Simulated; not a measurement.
# MgF2 with a defect (Pb on a Mg site): a single-point run

Aim: the field gradients at the nuclei of MgF2 with a defect (Pb on a Mg site), from a sound single-point run.

Program: an electronic-structure code. Level of theory: DFT, PBE, plane-wave PAW, default files, scalar-relativistic. These are calculated values, not measurements.

1 further run of the same task is left out (it didn't finish).

## 1. The starting structure

The structure is orthorhombic, space group Pmmm (No. 47). The conventional cell has a = 6.541 Å, b = 6.541 Å, c = 9.156 Å, α = 90.00°, β = 90.00°, γ = 90.00°. Pb (site symmetry mmm) is surrounded by 6 F at 1.98 to 2.00 Å. Around Mg (site symmetry mm2) lie 6 F at 1.98 to 2.00 Å. Around Mg (site symmetry mmm) lie 6 F at 1.98 to 2.00 Å. Only part of the 16 independent sites is listed.

Coordinates:

```
CELL_PARAMETERS angstrom
4.62500 4.62500 0.00000
-4.62500 4.62500 0.00000
0.00000 0.00000 9.15600
ATOMIC_POSITIONS crystal
Pb 0.00000 0.00000 0.00000
Mg 0.00000 0.00000 0.33333
Mg 0.00000 0.00000 0.66667
Mg 0.50000 0.50000 0.00000
Mg 0.50000 0.50000 0.33333
Mg 0.50000 0.50000 0.66667
Mg 0.50000 0.00000 0.16667
Mg 0.50000 0.00000 0.50000
Mg 0.50000 0.00000 0.83333
Mg 0.00000 0.50000 0.16667
Mg 0.00000 0.50000 0.50000
Mg 0.00000 0.50000 0.83333
F 0.30300 0.00000 0.00000
F 0.30300 0.00000 0.33333
F 0.30300 0.00000 0.66667
F 0.80300 0.50000 0.00000
F 0.80300 0.50000 0.33333
F 0.80300 0.50000 0.66667
F 0.50000 0.30300 0.16667
F 0.50000 0.30300 0.50000
F 0.50000 0.30300 0.83333
F 0.00000 0.80300 0.16667
F 0.00000 0.80300 0.50000
F 0.00000 0.80300 0.83333
F 0.69700 0.00000 0.00000
F 0.69700 0.00000 0.33333
F 0.69700 0.00000 0.66667
F 0.19700 0.50000 0.00000
F 0.19700 0.50000 0.33333
F 0.19700 0.50000 0.66667
F 0.50000 0.69700 0.16667
F 0.50000 0.69700 0.50000
F 0.50000 0.69700 0.83333
F 0.00000 0.19700 0.16667
F 0.00000 0.19700 0.50000
F 0.00000 0.19700 0.83333
```

## 2. Running it

Input file input.yaml:

```yaml
crystal:
  lattice:
    - [4.625, 4.625, 0.0]
    - [-4.625, 4.625, 0.0]
    - [0.0, 0.0, 9.156]
  atoms:
    - { symbol: Pb, position: [0.0, 0.0, 0.0] }
    - { symbol: Mg, position: [0.0, 0.0, 0.3333333333] }
    - { symbol: Mg, position: [0.0, 0.0, 0.6666666667] }
    - { symbol: Mg, position: [0.5, 0.5, 0.0] }
    - { symbol: Mg, position: [0.5, 0.5, 0.3333333333] }
    - { symbol: Mg, position: [0.5, 0.5, 0.6666666667] }
    - { symbol: Mg, position: [0.5, 0.0, 0.1666666667] }
    - { symbol: Mg, position: [0.5, 0.0, 0.5] }
    - { symbol: Mg, position: [0.5, 0.0, 0.8333333333] }
    - { symbol: Mg, position: [0.0, 0.5, 0.1666666667] }
    - { symbol: Mg, position: [0.0, 0.5, 0.5] }
    - { symbol: Mg, position: [0.0, 0.5, 0.8333333333] }
    - { symbol: F, position: [0.303, 0.0, 0.0] }
    - { symbol: F, position: [0.303, 0.0, 0.3333333333] }
    - { symbol: F, position: [0.303, 0.0, 0.6666666667] }
    - { symbol: F, position: [0.803, 0.5, 0.0] }
    - { symbol: F, position: [0.803, 0.5, 0.3333333333] }
    - { symbol: F, position: [0.803, 0.5, 0.6666666667] }
    - { symbol: F, position: [0.5, 0.303, 0.1666666667] }
    - { symbol: F, position: [0.5, 0.303, 0.5] }
    - { symbol: F, position: [0.5, 0.303, 0.8333333333] }
    - { symbol: F, position: [0.0, 0.803, 0.1666666667] }
    - { symbol: F, position: [0.0, 0.803, 0.5] }
    - { symbol: F, position: [0.0, 0.803, 0.8333333333] }
    - { symbol: F, position: [0.697, 0.0, 0.0] }
    - { symbol: F, position: [0.697, 0.0, 0.3333333333] }
    - { symbol: F, position: [0.697, 0.0, 0.6666666667] }
    - { symbol: F, position: [0.197, 0.5, 0.0] }
    - { symbol: F, position: [0.197, 0.5, 0.3333333333] }
    - { symbol: F, position: [0.197, 0.5, 0.6666666667] }
    - { symbol: F, position: [0.5, 0.697, 0.1666666667] }
    - { symbol: F, position: [0.5, 0.697, 0.5] }
    - { symbol: F, position: [0.5, 0.697, 0.8333333333] }
    - { symbol: F, position: [0.0, 0.197, 0.1666666667] }
    - { symbol: F, position: [0.0, 0.197, 0.5] }
    - { symbol: F, position: [0.0, 0.197, 0.8333333333] }
kpoints:
  mp_grid: { grid: [3, 3, 2] }
scf:
  occupations: { method: fermi_dirac, width: 0.01 }
  max_iter: 75
hamiltonian:
  xc: pbe
  pseudopotentials: { kind: paw }
output:
  forces: true
  stress: true
  populations: true
  efg: { quadrupole_moments_barn: { Mg: 0.1994 }, contact_densities: true }
magnetization:
  spin_polarized: true
  initial_magnetization: 7
```

Command:

```console
dft run input.yaml --threads 1 --pin off --max-ram 3072MiB --backend cpu --events-out ev --progress --plain --runs-dir out
```

What happens when this is run?

The program finished normally, with warnings (gradients without spin orbit, seeded moment not kept). It gives a pressure of 18 GPa and a largest force of 7.1 eV/Å, which is large; a structure far from rest gives such values too, whatever the setting.

Look at the input: magnetization.spin_polarized is true; magnetization.initial_magnetization is 7. The risk: unrealistic starting moment. The run ends with a total moment of 0.00 μB. It still converged here, which does not make the setting sound.

To check: delete magnetization.spin_polarized and magnetization.initial_magnetization (the default then holds).

Of two timed runs behind this (inputs of 36 atoms), the shorter needed 69 s of wall time and the longer 3.1 min, on one thread of Arm Neoverse V2. The hosts were shared, so the times are rough. The program was a development build.
